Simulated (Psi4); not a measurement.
# B3LYP-D3(BJ)/def2-TZVP (density fitting) run of C3H6O (SMILES CC(C)=O)

Wanted: a geometry optimisation of C3H6O. 

The results are computed with Psi4 1.11.

**Experimental background.**

From NIST CCCBDB, for the gas: dipole moment 2.88 D.

The results are compared with them further down.

**1. Starting point**

C3H6O has 10 atoms, charge 0, and is taken as a singlet. SMILES: `CC(C)=O`. Geometry: relaxed at PBE0-D4/def2-TZVP. The run starts from this shape.

Bond lengths: C1–C2 1.506 Å, C2–C3 1.506 Å, C2–O4 1.206 Å, C1–H5 1.093 Å, C1–H6 1.094 Å, C1–H7 1.088 Å, C3–H8 1.094 Å, C3–H9 1.088 Å, C3–H10 1.093 Å. Some angles: C1–C2–C3 116.4°, C1–C2–O4 121.8°, C3–C2–O4 121.8°, C2–C1–H5 110.6°, C2–C1–H6 109.7°, C2–C1–H7 110.1°, C2–C3–H8 109.7°, C2–C3–H9 110.1°, C2–C3–H10 110.6°, H5–C1–H6 106.8°.

**2. A structure relaxation at B3LYP-D3(BJ)/def2-TZVP (density fitting)**

Input file input.inp:

```
memory 1600 MB

molecule {
  0 1
  C
  C 1 r2
  C 2 r3 1 a3
  O 2 r4 1 a4 3 d4
  H 1 r5 2 a5 4 d5
  H 1 r6 5 a6 2 d6
  H 1 r7 5 a7 6 d7
  H 3 r8 2 a8 4 d8
  H 3 r9 8 a9 2 d9
  H 3 r10 9 a10 8 d10

  r2 = 1.506179
  r3 = 1.506189
  a3 = 116.35719
  r4 = 1.205609
  a4 = 121.81998
  d4 = -179.99153
  r5 = 1.093376
  a5 = 110.61036
  d5 = 126.77407
  r6 = 1.09418
  a6 = 106.7608
  d6 = -119.2902
  r7 = 1.088323
  a7 = 110.0755
  d7 = -118.78294
  r8 = 1.09417
  a8 = 109.69708
  d8 = -115.83878
  r9 = 1.088269
  a9 = 109.524
  d9 = -120.98692
  r10 = 1.093422
  a10 = 110.06509
  d10 = 117.08016
  units angstrom
}

set geom_maxiter 60

optimize("b3lyp-d3bj2b/def2-TZVP")
```

Run with:

```sh
psi4 input.inp input.out -n 1
```

input.out:

```text
[...]
  Running in c1 symmetry.
[...]
  Nuclear repulsion =  119.918717726116711
[...]
  Multiplicity = 1
[...]
  Nalpha       = 16
  Nbeta        = 16
[...]
    Number of basis functions: 160
[...]
   @DF-RKS iter   1:  -192.80809626145705   -2.39069e-01   6.12554e-03 DIIS/ADIIS
[...]
   @DF-RKS iter   6:  -193.24825141409497   -3.29692e-12   2.81522e-09 DIIS
[...]
    Orbital Energies [Eh]
    ---------------------
    Doubly Occupied:
       1A    -19.117144     2A    -10.265965     3A    -10.179352
       4A    -10.179343     5A     -1.048061     6A     -0.776429
       7A     -0.717574     8A     -0.538590     9A     -0.468190
      10A     -0.467915    11A     -0.458718    12A     -0.410806
      13A     -0.403743    14A     -0.387006    15A     -0.359117
      16A     -0.256820
[...]
  @DF-RKS Final Energy:  -193.24825141409497
   => Energetics <=
    Nuclear Repulsion Energy =            119.5865783297480789
    One-Electron Energy =                -497.8045470088665070
    Two-Electron Energy =                 206.9257051629203374
    DFT Exchange-Correlation Energy =     -21.9460673337646774
    Empirical Dispersion Energy =          -0.0099205641321854
    VV10 Nonlocal Energy =                  0.0000000000000000
    Total Energy =                       -193.2482514140949661
[...]
 Multipole Moments:
 ------------------------------------------------------------------------------------
     Multipole            Electronic (a.u.)      Nuclear  (a.u.)        Total (a.u.)
 ------------------------------------------------------------------------------------
 L = 1.  Multiply by 2.5417464519 to convert [e a0] to [Debye]
 Dipole X            :          0.0001534           -0.0002419           -0.0000885
 Dipole Y            :          3.3202037           -4.3213053           -1.0011017
 Dipole Z            :          2.0589698           -2.6797883           -0.6208185
 Magnitude           :                                                    1.1779729
[...]
  -Total Gradient:
     Atom            X                  Y                   Z
    ------   -----------------  -----------------  -----------------
       1        0.000029459232    -0.000022472350    -0.000081401360
       2       -0.000018449668     0.000057300119     0.000035298642
       3       -0.000015856840    -0.000082765285     0.000016228960
       4        0.000005618203    -0.000041561846    -0.000025718176
       5       -0.000007505406    -0.000000864274     0.000014497609
       6       -0.000008156515     0.000013179534     0.000025680481
       7       -0.000001902164     0.000005772641     0.000013708252
       8        0.000007651181     0.000026354814     0.000001293324
       9        0.000002142042     0.000015029230    -0.000001109542
      10        0.000006980273     0.000014612969    -0.000008042099
[...]
    Final optimized geometry and variables:
    Molecular point group: c1
    Full point group: C1
    Geometry (in Angstrom), charge = 0, multiplicity = 1:
    C
    C             1          r2
    C             2          r3      1          a3
    O             2          r4      1          a4      3          d4
    H             1          r5      2          a5      4          d5
    H             1          r6      5          a6      2          d6
    H             1          r7      5          a7      6          d7
    H             3          r8      2          a8      4          d8
    H             3          r9      8          a9      2          d9
    H             3         r10      9         a10      8         d10
[...]
```

On the terminal:

```text
Optimizer: Optimization complete!
```

It took 90 s on 1 thread of AMD EPYC 7R43 (Zen 3), shared host; peak memory 1.2 GiB.

The path in brief:

```tsv
step	energy from the first frame kept (eV)	largest force (eV/Å)
0	0.0000	0.3225
1	-0.0019	0.0253
2	-0.0019	0.0097
3	-0.0018	0.0550
4	-0.0019	0.0053
5	-0.0019	0.0046
```

After the run. Bond lengths: C1–C2 1.513 Å, C2–C3 1.513 Å, C2–O4 1.209 Å, C1–H5 1.093 Å, C1–H6 1.093 Å, C1–H7 1.087 Å, C3–H8 1.093 Å, C3–H9 1.087 Å, C3–H10 1.093 Å. Some angles: C1–C2–C3 116.4°, C1–C2–O4 121.8°, C3–C2–O4 121.8°, C2–C1–H5 110.5°, C2–C1–H6 109.7°, C2–C1–H7 110.1°, C2–C3–H8 109.7°, C2–C3–H9 110.1°, C2–C3–H10 110.5°, H5–C1–H6 106.9°.

**3. Summary of results**

Level: B3LYP-D3(BJ)/def2-TZVP (density fitting).

```
               quantity          value
total energy at the end  -193.24825 Eh
          dipole moment         2.99 D
            HOMO energy       -6.99 eV
            LUMO energy       -0.63 eV
          HOMO–LUMO gap        6.36 eV
      dispersion energy  -26.05 kJ/mol
```

**Reading.** At the final geometry: Bond lengths: C1–C2 1.513 Å, C2–C3 1.513 Å, C2–O4 1.209 Å, C1–H5 1.093 Å, C1–H6 1.093 Å, C1–H7 1.087 Å, C3–H8 1.093 Å, C3–H9 1.087 Å, C3–H10 1.093 Å. Some angles: C1–C2–C3 116.4°, C1–C2–O4 121.8°, C3–C2–O4 121.8°, C2–C1–H5 110.5°, C2–C1–H6 109.7°, C2–C1–H7 110.1°, C2–C3–H8 109.7°, C2–C3–H9 110.1°, C2–C3–H10 110.5°, H5–C1–H6 106.9°. The optimisation took 6 steps and changed the energy by -0.002 eV. Experiment gives 2.88 D for the dipole moment (NIST CCCBDB), so the computed value is 0.11 D (4 %) too high.
